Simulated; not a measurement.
## HgBr2: the gap from level to level

A database entry relaxed whole under r2SCAN at zero pressure (Cmc2_1, No. 36):

```
CELL_PARAMETERS angstrom
2.34848 -3.43886 0.00000
2.34848 3.43886 0.00000
0.00000 0.00000 12.85736
ATOMIC_POSITIONS crystal
Hg 0.83711 0.16289 0.49612
Hg 0.16289 0.83711 0.99612
Br 0.10770 0.89230 0.36910
Br 0.89230 0.10770 0.86910
Br 0.43428 0.56572 0.12278
Br 0.56572 0.43428 0.62278
```

Its volume is 34.61 Å³ an atom, +5.8 % against the entry's 32.73, a cell as deposited in COD (1990).

Single points on this cell with plane-wave PAW DFT (r2SCAN 500 eV, hybrids 420 eV; fermi-dirac occupations of width 0.020 eV; no moments): r2SCAN on a 8×8×4 Γ-centred mesh; r2SCAN with spin-orbit coupling on a 8×8×2 Γ-centred mesh; HSE06 on a 6×6×2 Γ-centred mesh; PBE0 on a 6×6×2 Γ-centred mesh.

Problem. How do gap, pressure and charges move from level to level?

Solution. The runs give:

```csv
level,"gap (eV), or kind",pressure (GPa),Bader charge of Hg (e),Bader charge of Br (e)
r2SCAN,2.87,0.0,+0.71,-0.36
r2SCAN with spin-orbit coupling,2.81,-0.2,+0.70,-0.35
HSE06,3.59,0.2,+0.74,-0.37
PBE0,4.30,0.2,+0.74,-0.37
```

Under r2SCAN the gap is 2.87 eV, over mesh and band path. HSE06 moves it by +0.72 eV and PBE0 by +1.42 eV; PBE0 keeps its exact exchange at long range, which widens the gap over HSE06's by 0.70 eV on their common mesh. Spin-orbit coupling moves the r2SCAN gap by -0.06 eV.

Caveats: the relaxation kept the start's symmetry; HSE06 is read on its mesh and at the zone's corners, PBE0 on its mesh alone; hybrid pressures are good to a few tenths of a GPa; no dispersion correction, so weakly bound layers or chains stand too far apart and gaps read wide; pressure is positive in compression.

Run times: 5 timed runs behind this (inputs of 6 atoms) needed 1.9 to 8.2 min of wall time each (median 3.7 min), on 2 threads of Arm Neoverse V2. Launch command: `dft run input.yaml --threads 2 --pin off --max-ram 5632MiB --backend cpu --events-out ev --progress --plain --runs-dir out`. The hosts were shared, so the times are rough. The program was a development build.
